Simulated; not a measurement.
**TiMo under changes of volume**

One of the cells (15.989 Å³/atom); the others are scaled copies at fixed shape and fractional positions:

```
Mo Ti
1.0
     1.59357   -2.36042    0.00000
     1.59357    2.36042    0.00000
     0.00000    0.00000    4.25072
Mo Ti
1 1
Direct
  0.00000 0.00000 0.00000
  0.50000 0.50000 0.50000
```

The cell comes from a database or a generator and needn't be the stable form of this composition.

* Program: an electronic-structure code
* Functional: HSE06
* Potentials or basis: built-in PAW
* Cutoff: 420 eV (not typed: the program's choice for these potentials)
* k mesh: 6 × 6 × 4
* Occupations: fermi-dirac, width 0.05 eV
* Spin: no spin polarisation

```csv
volume (Å³/atom),energy over the lowest point (meV/atom),pressure (GPa)
15.030,14.94,8.2
15.350,?,?
15.669,0.00,-0.2
15.989,4.24,-3.9
16.309,15.37,-7.2
16.629,32.81,-10.2
16.948,56.01,-13.0
```

Problem. What does the run at 15.350 Å³/atom give?

Solution. Energy over the lowest point 3.30 meV/atom; pressure 3.8 GPa.

Worked out: A Birch-Murnaghan fit of order 3 (a polynomial in V^(-2/3)) to the other rows has its minimum at 15.65 Å³/atom with B0 = V·E''(V) = 186 GPa and B' = 3.4 at fixed shape and positions, which overstates the stiffness. It gives 3.34 meV/atom at 15.350 Å³/atom, against the run's 3.30, and -dE/dV = 3.7 GPa, against 3.8.

Energies are extrapolated to zero smearing.

Caveats: all runs use coarse meshes; the PAW data sets come from PBE, with cores solved anew for the run's functional, which leaves a small shift of forces and pressure; the thresholds are loose for stress.

Time and hardware: 7 timed runs behind this (HSE06 single point; inputs of 2 atoms) took 27 to 49 s of wall time each (median 35 s), on one NVIDIA H100 GPU, with 2 threads of AMD EPYC 7R13 (Zen 3). The hosts were shared with other jobs. The program was a development build.
